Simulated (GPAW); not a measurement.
The system is ZrC.

```
CELL_PARAMETERS angstrom
0.00000 2.36500 2.36500
2.36500 0.00000 2.36500
2.36500 2.36500 0.00000
ATOMIC_POSITIONS crystal
Zr 0.50000 0.50000 0.50000
C 0.00000 0.00000 0.00000
```

```yaml
Program: GPAW 26.7.0
Task: relaxation of cell and atoms
Functional: RPBE
Dispersion: D4
Potentials_or_basis: the program's PAW data sets (release 1.2.1) made for this functional
Cutoff: 800 eV
Basis: pw
k_mesh: 10 × 10 × 10
Occupations: fermi-dirac, width 0.05 eV
Spin: no spin polarisation
```

At the start: pressure -6.8 GPa; volume 13.23 Å³/atom.

Q: Where does the relaxation end?

A: Over 3 steps the energy falls by 8.8 meV/atom and the volume is 12.80 Å³/atom (-3.3 %); space group Fm-3m (No. 225, to 0.05 Å).

Step by step:
```tsv
step	energy change (eV)	largest force (eV/Å)	pressure (GPa)	volume (Å³)
1	0.0000	0.0000	-6.83	26.46
2	-0.0108	0.0000	-4.40	26.14
3	-0.0176	0.0000	0.16	25.59
```

Final structure:
```yaml
crystal:
  lattice:
    - [0.00000, 2.33895, 2.33895]
    - [2.33895, 0.00000, 2.33895]
    - [2.33895, 2.33895, 0.00000]
  atoms:
    - { symbol: Zr, position: [0.50000, 0.50000, 0.50000] }
    - { symbol: C, position: [0.00000, 0.00000, 0.00000] }
```

Caveat: the real-space grid changes only in steps as the cell moves; pairwise dispersion overbinds metals, which lowers pressure and volume.

Cost: the RPBE+D4 cell relaxation behind this (2 atoms in its input) took 2.7 min of wall time on one thread of Arm Neoverse V1. The host was shared with other jobs.
